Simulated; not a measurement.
## TlBi2

**What was measured.** From “Superconductivity in TlBi2 with a large Kadowaki-Woods ratio”, 2022, arxiv:2204.04863, for a powder of TlBi2: lattice constant a 5.68 ± 0.02 Å; lattice constant c 3.37 ± 0.01 Å.

Computed with an electronic-structure code (plane waves, PAW, 500 eV cutoff): r²SCAN, scalar-relativistic, no spin polarisation, Γ-centred 8×8×10 mesh, 0.05 eV Gaussian smearing. The datasets are the program's generated set soft_2.

```
Bi Tl
1.0
     5.68215    0.00000    0.00000
    -2.84108    4.92089    0.00000
     0.00000    0.00000    3.42795
Bi Tl
2 1
Direct
  0.66667 0.33333 0.50000
  0.33333 0.66667 0.50000
  0.00000 0.00000 0.00000
```

The chain of runs began from a structure of the Materials Project database, expanded in volume; all values here are this work's own. Such entries can be computed or ordered models and not known phases.

The cell above was scaled in volume, and shape and atoms were relaxed at each volume within its symmetry. Energies are counted from the cell above.

```tsv
V (Å³/atom)	ΔE (meV/atom)	P (GPa)
30.67	7.6	2.0
31.31	1.8	0.9
31.95	0.0	0.0
32.59	1.7	-0.8
33.23	6.4	-1.5
34.19	18.6	-2.5
```

**Question.** What do the points give for the equilibrium volume, the bulk modulus and its pressure derivative (third-order Birch–Murnaghan)?

**Answer.** V0 = 31.95 Å³/atom, B0 = 44 GPa, B0′ = 5.5.

B0·V0 = 43.9 GPa × 31.95 Å³ = 8.76 eV/atom sets the scale: near the minimum ΔE ≈ ½ B0 V0 x², with x = V/V0 − 1, and a pressure of 0.4 GPa squeezes the volume by about 1 %. At the ends of the curve: x = −4.0 % predicts 7.0 meV/atom and the run gives 7.6; x = +7.0 % predicts 21.5 meV/atom and the run gives 18.6. The lopsidedness is anharmonic: atoms resist being pushed together more than being pulled apart.

**Against experiment.** A measured lattice constant a of TlBi2 is 5.68 Å (powder; “Superconductivity in TlBi2 with a large Kadowaki-Woods ratio”, 2022, arxiv:2204.04863); the calculated 5.682 Å misses it by 0.0 %. Measured lattice constant c of TlBi2: 3.37 Å (powder; “Superconductivity in TlBi2 with a large Kadowaki-Woods ratio”, 2022, arxiv:2204.04863). This calculation gives 3.428 Å (+1.7 %). The calculation is for a static lattice, without zero-point motion or thermal expansion.

Scalar-relativistic only: spin–orbit splittings of the heavy atoms' levels are missing. The run is a metal.

Wall times with 3 atoms in the input, where recorded: r2SCAN fixed-volume relaxation (5 runs), 11 to 16 s each; r2SCAN single point, 27 s. They ran on 4 threads of Arm Neoverse V2. Launch command: `dft run input.yaml --threads 4 --pin off --max-ram 7168MiB --backend cpu --events-out ev --progress --plain --runs-dir out`. Each time covers all that its run computed. The hosts were shared, and the program was a development build.
